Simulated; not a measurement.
**What U does to GdTe (P-6m2)**

Geometry: a structure from the Materials Project; nothing is relaxed.

Settings: LDA, 9×9×8 k mesh, Fermi–Dirac smearing of 0.08 eV. PAW means the program on its default frozen-core files; LAPW is all-electron LAPW. Site moments are integrated in spheres about the atoms, whose radii differ between the methods.

The reference run was typed so:

```yaml
crystal:
  lattice:
    - [4.1415481358, 0.0, 0.0]
    - [-2.0707740679, 3.5866858966, 0.0]
    - [0.0, 0.0, 4.10524389]
  atoms:
    - { symbol: Gd, position: [0.0, 0.0, 0.5], spin: 7.0 }
    - { symbol: Te, position: [0.6666666667, 0.3333333333, 0.0] }
magnetization:
  spin_polarized: true
kpoints:
  mp_grid: { grid: [9, 9, 8] }
scf:
  occupations: { method: fermi_dirac, width: 0.08 }
hamiltonian:
  xc: lda
  pseudopotentials: { kind: paw }
output:
  forces: true
  stress: true
  eigenvalues: true
  hubbard: { sites: [{ species: Gd, l: f }] }
  populations: true
```

Command: `dft run input.yaml --threads 1 --pin off --max-ram 3072MiB --backend cpu --events-out ev --progress --plain --runs-dir out`

The input for «U = 1 eV on Gd f» by LAPW differs from it in these lines, output keys apart:

```diff
-  pseudopotentials: { kind: paw }
+  pseudopotentials: { kind: all_electron, lapw: { basis_error: 0.001 } }
+  hubbard: { sites: [{ species: Gd, l: f, u_eff: 1 }] }
```

U is Dudarev's effective value on Löwdin-orthogonalised free-atom orbitals with fully localised double counting, unless a row says otherwise (a row with U and J takes Liechtenstein's form); the search for lower states is left at its default. Gaps are Kohn–Sham gaps on the k mesh over both spins.

```
             run  largest site moment PAW (μB)  largest site moment LAPW (μB)  gap PAW (eV)  gap LAPW (eV)  Gd f electrons PAW  electrons LAPW  P PAW (GPa)  P LAPW (GPa)
            no U                          7.09                           7.20         metal          metal                7.20            7.20         -3.6          -3.6
U = 1 eV on Gd f                          7.20                           7.31         metal          metal                7.12            7.12         -4.1          -4.1
U = 3 eV on Gd f                          7.32                           7.44         metal          metal                7.03            7.03         -4.6          -4.5
U = 5 eV on Gd f                          7.34                           7.46         metal          metal                7.02            7.02         -4.5          -4.4
```

The PAW files were made with PBE; the program remakes their cores once for the run's functional and then keeps them frozen. Spin–orbit coupling is left out although heavy atoms are present. With open f shells a run can end in a state that isn't the lowest. None of this fixes the real material's magnetic order: only patterns that fit the cell were computed, at zero temperature, with a functional that can overstate moments.

Time and hardware: 8 timed runs behind this (inputs of 2 atoms) needed 49 s to 3.4 min of wall time each (median 1.9 min), on one thread of Arm Neoverse N1. The hosts were shared with other jobs. The program was a development build.
